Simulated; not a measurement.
**Cs₂InAgCl₆ (Fm-3m)**

These are results of an electronic-structure code, DFT PBE, scalar-relativistic, plane waves, PAW, not measurements.

Settings: cutoff 420 eV, Γ-centred mesh 6×6×6 on the computed 10-atom cell, Gaussian smearing of 0.02 eV; no spin polarisation.

The structure is relaxed at this level of theory with its symmetry kept.

```xyz
10
Lattice="0.0000 5.3318 5.3318 5.3318 0.0000 5.3318 5.3318 5.3318 0.0000" Properties=species:S:1:pos:R:3 pbc="T T T"
Cs    2.6659    2.6659    2.6659
Cs    7.9976    7.9976    7.9976
In    0.0000    0.0000    0.0000
Ag    5.3318    5.3318    5.3318
Cl    2.5700    5.3318    5.3318
Cl    5.3318    2.5700    5.3318
Cl    8.0936    5.3318    5.3318
Cl    5.3318    8.0936    5.3318
Cl    5.3318    5.3318    2.5700
Cl    5.3318    5.3318    8.0936
```

| Quantity | Value |
| --- | --- |
| Space group | Fm-3m (No. 225) |
| Volume per atom | 30.31 Å³ |
| Formation energy from the elements' standard states (uncorrected) | -1.427 eV/atom |
| Kohn–Sham band gap | 1.03 eV, direct at Γ |
| Löwdin character of the top 1 eV of the valence band | Cl 3p 72 %, Ag 4d 26 % |
| Löwdin character of the lowest 1 eV of the conduction band | In 5s 38 %, Ag 5s 26 %, Cl 3p 21 %, Cl 3s 8 % |
| Electron masses at the edge by Cartesian direction of the standard setting (m_e; degenerate bands sorted by energy; no spin-orbit coupling) | x: 0.27; y: 0.27; z: 0.27 |
| Hole masses at the edge by Cartesian direction of the standard setting (m_e; degenerate bands sorted by energy; no spin-orbit coupling) | x: over 30, 0.36; y: over 30, 0.36; z: over 30, 0.36 |
| Bulk modulus | 24.4 GPa |
| Its pressure derivative | 5.9 |
| Electronic dielectric constant xx, yy, zz of the standard setting (independent particles) | 4.0, 4.0, 4.0 |
| Bader charges (e) | Cs (2 in the cell) 0.88, In (1 in the cell) 1.59, Ag (1 in the cell) 0.64, Cl (6 in the cell) -0.66 |

Spin-orbit coupling is left out, which matters for the bands of heavy elements.

Timing: 16 of the runs behind this took 4.6 s to 8.1 min of wall time each (median 48 s), on 1 to 2 threads of Arm Neoverse V1 (where recorded). Of these: PBE relaxation (7 runs), 42 to 57 s each on 2 threads; PBE cell relaxation, 58 s on 2 threads; PBE single point, 90 s on 2 threads. Launch command of the longest: `dft run input.yaml --threads 2 --pin off --max-ram 5120MiB --backend cpu --events-out ev --progress --plain --runs-dir out`. This isn't a like-for-like benchmark. Some hosts were shared, and the program was a development build.
